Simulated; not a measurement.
ScCu under strain

These are results of DFT PBE, scalar-relativistic, plane waves, PAW, not measurements. Run with 420 eV cutoff, 14×14×14 k-mesh, Gaussian smearing of 0.10 eV, no spin polarisation.

Reference structure (relaxed):

```
Sc Cu
1.0
     3.25868    0.00000    0.00000
     0.00000    3.25868    0.00000
     0.00000    0.00000    3.25868
Sc Cu
1 1
Direct
  0.50000 0.50000 0.50000
  0.00000 0.00000 0.00000
```

Deformation: all cell vectors scaled alike, the atoms relaxed, all within the symmetry that the strain leaves. Energies are extrapolated to zero smearing.

```
strain (%)  ΔE (meV/atom) a (Å) b (Å) c (Å)
      -3.0           42.9  3.161  3.161  3.161
      -2.0           18.4  3.193  3.193  3.193
      -1.0            4.4  3.226  3.226  3.226
      +0.0            0.0  3.259  3.259  3.259
      +1.0            4.2  3.291  3.291  3.291
      +2.0           16.3  3.324  3.324  3.324
      +3.0           35.4  3.356  3.356  3.356
```

Task: What stiffness (1/V) d²E/dε² at zero strain does a cubic fit over all points give?

Result: A cubic fit gives (1/V) d²E/dε² = 806 GPa at zero strain (nine times the bulk modulus at fixed shape).

Cost: 7 of the runs behind this (PBE single point; inputs of 2 atoms) needed 2.9 to 3.5 s of wall time each (median 3 s), on one thread (processor not recorded). The program was a development build.
